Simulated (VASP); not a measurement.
# GaP (P6_3mc) in VASP: a series of runs

Aim: see how the results for GaP move with the level of theory and the settings. Levels: revPBE+D4, PBE. Tasks: relaxation of cell and atoms, single point.

Everything below comes from runs of VASP 6.6.1. Logs are shortened: lines on timing, memory, paths and dates and some standing lists are left out, and cuts for length are marked.

## Step 1: The structure

The structure is hexagonal, space group P6_3mc (No. 186). Conventional cell: a = 3.842 Å, b = 3.842 Å, c = 6.333 Å, α = 90.00°, β = 90.00°, γ = 120.00°. Around Ga (site symmetry 3m) lie 4 P at 2.36 to 2.37 Å. P (site symmetry 3m) has 4 Ga at 2.36 to 2.37 Å as nearest neighbours.

Measurements of this composition are mostly on another form, of space group No. 216.

## Step 2: Relaxation of cell and atoms, revPBE+D4

Contents of INCAR:

```
SYSTEM = GaP
ALGO = Fast
EDIFF = 1E-6
EDIFFG = -0.01
ENCUT = 600
GGA = RE
IBRION = 2
ISIF = 3
ISMEAR = -1
IVDW = 13
LASPH = .TRUE.
LCHARG = .FALSE.
LREAL = .FALSE.
LWAVE = .FALSE.
NELM = 60
NSW = 40
PREC = Accurate
SIGMA = 0.05
```

Contents of KPOINTS:

```
k-points
0
G
  8 8 4
  0 0 0
```

Contents of POSCAR:

```
GaP
1.0
    3.8417188846      0.0000000000      0.0000000000
   -1.9208594423      3.3270261483      0.0000000000
    0.0000000000      0.0000000000      6.3329327300
Ga P
2 2
Direct
    0.3333333333      0.6666666667      0.0000544900
    0.6666666667      0.3333333333      0.5000544900
    0.3333333333      0.6666666667      0.3739455100
    0.6666666667      0.3333333333      0.8739455100
```

Potentials or basis: VASP PAW PBE potentials, release 64 (Ga_d, P).

The run is started by

```sh
> cat potpaw_PBE.64/Ga_d/POTCAR potpaw_PBE.64/P/POTCAR > POTCAR
> mpirun -np 1 vasp_std > vasp.out
```

OUTCAR:

```text
SYSTEM = GaP
   EDIFF = 1E-6
   EDIFFG = -0.01
   ENCUT = 600
   GGA = RE
   IBRION = 2
   ISIF = 3
   ISMEAR = -1
   IVDW = 13
   LASPH = .TRUE.
   LREAL = .FALSE.
   NELM = 60
   NSW = 40
   PREC = Accurate

 ion  position               nearest neighbor table
   1  0.333  0.667  0.000-   4 2.36   4 2.36   4 2.36   3 2.37
   2  0.667  0.333  0.500-   3 2.36   3 2.36   3 2.36   4 2.37
   3  0.333  0.667  0.374-   2 2.36   2 2.36   2 2.36   1 2.37
   4  0.667  0.333  0.874-   1 2.36   1 2.36   1 2.36   2 2.37

  LATTYP: Found a hexagonal cell.
 ALAT       =     3.8417188846
 C/A-ratio  =     1.6484633364

  Lattice vectors:

 A1 = (   3.8417188846,   0.0000000000,   0.0000000000)
 A2 = (  -1.9208594423,   3.3270261483,   0.0000000000)
 A3 = (   0.0000000000,   0.0000000000,   6.3329327300)

Analysis of symmetry for initial positions (statically):
=====================================================================
 Subroutine PRICEL returns:
 Original cell was already a primitive cell.

 Routine SETGRP: Setting up the symmetry group for a
 hexagonal supercell.

 Subroutine GETGRP returns: Found 12 space group operations
 (whereof  6 operations were pure point group operations)
 out of a pool of 24 trial point group operations.

The static configuration has the point symmetry C_3v.
 The point group associated with its full space group is C_6v.

Analysis of symmetry for dynamics (positions and initial velocities):
=====================================================================
 Subroutine PRICEL returns:
 Original cell was already a primitive cell.

 Routine SETGRP: Setting up the symmetry group for a
 hexagonal supercell.

 Subroutine GETGRP returns: Found 12 space group operations
 (whereof  6 operations were pure point group operations)
 out of a pool of 24 trial point group operations.

The dynamic configuration has the point symmetry C_3v.
 The point group associated with its full space group is C_6v.

 Subroutine INISYM returns: Found 12 space group operations
 (whereof  6 operations are pure point group operations),
 and found     1 'primitive' translations

----------------------------------------------------------------------------------------

                                     Primitive cell

  volume of cell :      80.9444

  direct lattice vectors                    reciprocal lattice vectors
     3.841718885  0.000000000  0.000000000     0.260300150  0.150284361  0.000000000
    -1.920859442  3.327026148  0.000000000     0.000000000  0.300568723  0.000000000
     0.000000000  0.000000000  6.332932730     0.000000000  0.000000000  0.157904725

  length of vectors
     3.841718885  3.841718885  6.332932730     0.300568723  0.300568723  0.157904725

  position of ions in fractional coordinates (direct lattice)
     0.333333333  0.666666667  0.000054490
     0.666666667  0.333333333  0.500054490
     0.333333333  0.666666667  0.373945510
     0.666666667  0.333333333  0.873945510

  ion indices of the primitive-cell ions
   primitive index   ion index
                 1           1
                 2           2
                 3           3
                 4           4

----------------------------------------------------------------------------------------

 KPOINTS: k-points

Automatic generation of k-mesh.
 Grid dimensions read from file:
 generate k-points for:    8    8    4

 Generating k-lattice:

  Cartesian coordinates                     Fractional coordinates (reciprocal lattice)
     0.032537519  0.018785545  0.000000000     0.125000000 -0.000000000  0.000000000
     0.000000000  0.037571090  0.000000000     0.000000000  0.125000000  0.000000000
     0.000000000  0.000000000  0.039476181     0.000000000  0.000000000  0.250000000

  Length of vectors
     0.037571090  0.037571090  0.039476181

  Shift w.r.t. Gamma in fractional coordinates (k-lattice)
     0.000000000  0.000000000  0.000000000

 Subroutine IBZKPT returns following result:
 ===========================================

 Found     30 irreducible k-points:

 Following reciprocal coordinates:
            Coordinates               Weight
  0.000000  0.000000  0.000000      1.000000
  0.125000  0.000000  0.000000      6.000000
  0.250000  0.000000  0.000000      6.000000
  0.375000  0.000000  0.000000      6.000000
  0.500000  0.000000  0.000000      3.000000
  0.125000  0.125000  0.000000      6.000000
[... 16 lines left out ...]
  0.250000  0.000000  0.500000      6.000000
  0.375000  0.000000  0.500000      6.000000
 [... further k-points ...]
   k-points           NKPTS =     30   k-points in BZ     NKDIM =     30   number of bands    NBANDS=     22
   number of dos      NEDOS =    301   number of ions     NIONS =      4
   total plane-waves  NPLWV =  55296
   dimension x,y,z NGX =    32 NGY =   32 NGZ =   54
   dimension x,y,z NGXF=    64 NGYF=   64 NGZF=  108
   ions per type =               2   2
   NGX,Y,Z   is equivalent  to a cutoff of  13.85, 13.85, 14.18 a.u.
   NGXF,Y,Z  is equivalent  to a cutoff of  27.70, 27.70, 28.35 a.u.
 SYSTEM =  GaP
   PREC   = accura    normal or accurate (medium, high low for compatibility)
   ISTART =      0    job   : 0-new  1-cont  2-samecut
   ICHARG =      2    charge: 1-file 2-atom 10-const
   ISPIN  =      1    spin polarized calculation?
   LNONCOLLINEAR =      F non collinear calculations
   LSORBIT =      F    spin-orbit coupling
   LASPH  =      T    aspherical Exc in radial PAW
   ENCUT  =  600.0 eV  44.10 Ry    6.64 a.u.   7.67  7.67 12.65*2*pi/ulx,y,z
   NELM   =     60;   NELMIN=  2; NELMDL= -5     # of ELM steps
   EDIFF  = 0.1E-05   stopping-criterion for ELM
   LREAL  =      F    real-space projection
   EDIFFG = -.1E-01   stopping-criterion for IOM
   NSW    =     40    number of steps for IOM
   IBRION =      2    ionic relax: 0-MD 1-quasi-New 2-CG
   NFREE  =      1    steps in history (QN), initial steepest desc. (CG)
   ISIF   =      3    stress and relaxation
   ISYM   =      2    0-nonsym 1-usesym 2-fastsym
   POTIM  = 0.5000    time-step for ionic-motion
   TEBEG  =    0.0;   TEEND  =   0.0 temperature during run
   PSTRESS=    0.0 pullay stress
   NELECT =      36.0000    total number of electrons
   NUPDOWN=      -1.0000    fix difference up-down
   EMIN   =  10.00;   EMAX   =-10.00  energy-range for DOS
   EFERMI =   0.00;   METHOD = LEGACY
   ISMEAR =    -1;   SIGMA  =   0.05  broadening in eV -4-tet -1-fermi 0-gaus
   EFERMI_NEDOS =   21; number of points for ismear=-14 and -15
   IALGO  =     68    algorithm
   IMIX   =      4    mixing-type and parameters
     AMIX     =   0.40;   BMIX     =  1.00
     AMIX_MAG =   1.60;   BMIX_MAG =  1.00
  volume/ion in A,a.u.               =      20.24       136.56
  Fermi-wavevector in a.u.,A,eV,Ry     =   1.249626  2.361451 21.246389  1.561566
  Thomas-Fermi vector in A             =   2.383658
   LORBIT       =      0    0 simple, 1 ext, 2 COOP (PROOUT), +10 PAW based schemes
   GGA     = RE    functional components
   LHFCALC =     F    Hartree Fock is set to
   AEXX    =    0.0000 exact exchange contribution
   IVDW    =    13    specifies the selected vdW correction
   LEPSILON=     F    determine dielectric tensor
   LRPA    =     F    only Hartree local field effects (RPA)
 conjugate gradient relaxation of ions
 non-spin polarized calculation
 RMM-DIIS sequential band-by-band and
  energy-cutoff  :      600.00
  volume of cell :       80.94
 maximum number of plane-waves:      2743
 NGX is ok and might be reduce to    32
   NGX = 15   NGY = 15   NGZ = 25

--------------------------------------- Ionic step        1  -------------------------------------------

 number of electron      36.0000003 magnetization

 Free energy of the ion-electron system (eV)
  ---------------------------------------------------
  ext. energy  EPLUGINS =         0.00000000
  ---------------------------------------------------
  free energy    TOTEN  =       -17.02385680 eV

  energy without entropy =      -17.02385678  energy(sigma->0) =      -17.02385679

------------------------ aborting loop because EDIFF is reached ----------------------------------------

  DFT-D4 for vdW energy calculation

  Edisp (eV):   -2.80828

  FORCE on cell =-STRESS in cart. coord.  units (eV):
  Direction    XX          YY          ZZ          XY          YZ          ZX
  --------------------------------------------------------------------------------------
  -------------------------------------------------------------------------------------
  Total      -1.09803    -1.09803    -1.06396     0.00000    -0.00000    -0.00000
  in kB     -21.73399   -21.73399   -21.05959     0.00000    -0.00000    -0.00000
  external pressure =      -21.51 kB  Pullay stress =        0.00 kB
[... 275 lines left out ...]
  energy  without entropy=      -19.8466670806  energy(sigma->0) =      -19.84666709

--------------------------------------- Ionic step        8  -------------------------------------------

 number of electron      35.9999996 magnetization

 Free energy of the ion-electron system (eV)
  ---------------------------------------------------
  ext. energy  EPLUGINS =         0.00000000
  ---------------------------------------------------
  free energy    TOTEN  =       -16.96436363 eV

  energy without entropy =      -16.96436362  energy(sigma->0) =      -16.96436363

 E-fermi :   5.8178     XC(G=0):  -9.8163

 val. band max:        5.0764476713   @ k =   0.0000   0.0000   0.0000
 cond. band min:       6.5830151696   @ k =   0.0000   0.0000   0.0000
 fundamental gap:      1.5065674983
 Fermi energy:         5.8177935478

 k-point     1 :       0.0000    0.0000    0.0000
  band No.  band energies     occupation
      1      -9.7138      2.00000
      2      -9.6239      2.00000
      3      -9.6185      2.00000
      4      -9.6185      2.00000
      5      -9.6030      2.00000
      6      -9.6030      2.00000
[... 574 lines left out ...]
      6      -9.5801      2.00000
[... 14 lines left out ...]
     21       8.5821      0.00000
     22       8.5821      0.00000

 [... further k-points ...]

------------------------ aborting loop because EDIFF is reached ----------------------------------------

  DFT-D4 for vdW energy calculation

  Edisp (eV):   -2.88254

  FORCE on cell =-STRESS in cart. coord.  units (eV):
  Direction    XX          YY          ZZ          XY          YZ          ZX
  --------------------------------------------------------------------------------------
  -------------------------------------------------------------------------------------
  Total      -0.02516    -0.02516     0.01267     0.00000     0.00000     0.00000
  in kB      -0.50995    -0.50995     0.25684     0.00000     0.00000     0.00000
  external pressure =       -0.25 kB  Pullay stress =        0.00 kB
[... 19 lines left out ...]
  FREE ENERGIE OF THE ION-ELECTRON SYSTEM (eV)
  ---------------------------------------------------
  free  energy   TOTEN  =       -19.8469003201 eV

  energy  without entropy=      -19.8469003099  energy(sigma->0) =      -19.84690031

 reached required accuracy - stopping structural energy minimisation
```

Wall time 3.6 min (1 thread of Intel Xeon 6975P-C (Granite Rapids), shared host); peak memory 0.26 GiB.

What came out:

```
Free energy                            : -19.8469 eV
Relaxed volume                         : 19.76 Å³/atom
Relaxed cell                           : a = 3.810 Å, b = 3.810 Å, c = 6.289 Å, α = 90.00°, β = 90.00°, γ = 120.00°
Space group after relaxing (to 0.05 Å) : P6_3mc (No. 186)
Energy gained by relaxing              : 3.7 meV/atom
Ionic steps                            : 8
Pressure after relaxing                : 0.0 GPa
Band gap on the k mesh                 : 1.51 eV, direct
Dispersion energy per atom             : -0.721 eV
```

Stress tensor (GPa, compression positive):
```
-0.05  0.00  0.00
 0.00 -0.05  0.00
 0.00  0.00  0.03
```

The path:
```
step  energy change (eV)  largest force (eV/Å)  pressure (GPa)  volume (Å³)
   1              0.0000                0.0161           -2.15        80.94
   2             -0.0111                0.0193            1.14        77.80
   3             -0.0148                0.0202            0.00        78.81
   4             -0.0148                0.0184            0.12        78.77
   5             -0.0149                0.0073            0.36        78.93
   6             -0.0136                0.0294           -0.36        79.42
   7             -0.0145                0.0081           -0.38        79.16
   8             -0.0148                0.0016           -0.03        79.05
```

Final structure:
```yaml
crystal:
  lattice:
    - [3.80965, 0.00000, 0.00000]
    - [-1.90483, 3.29926, 0.00000]
    - [0.00000, 0.00000, 6.28890]
  atoms:
    - { symbol: Ga, position: [0.33333, 0.66667, 0.00036] }
    - { symbol: Ga, position: [0.66667, 0.33333, 0.50036] }
    - { symbol: P, position: [0.33333, 0.66667, 0.37364] }
    - { symbol: P, position: [0.66667, 0.33333, 0.87364] }
```

Levels at points of the mesh, in eV from the valence-band top:
```tsv
k point	band 15	band 16	band 17	band 18	band 19	band 20	band 21	band 22
(0.00, 0.00, 0.00)	-1.28	-0.21	0.00	0.00	1.51	2.12	3.66	3.66
(0.50, 0.00, 0.00)	-4.32	-2.83	-2.56	-1.24	1.56	2.99	3.83	4.63
(0.00, 0.00, 0.50)	-0.72	-0.72	-0.72	-0.72	2.29	2.29	4.44	4.44
(0.50, 0.00, 0.50)	-2.25	-2.25	-2.17	-2.17	1.76	1.76	3.04	3.04
```

Caveat: the PAW data sets were made with another functional, which shifts forces and pressure a little.

(Continued in part 2 of 2.)
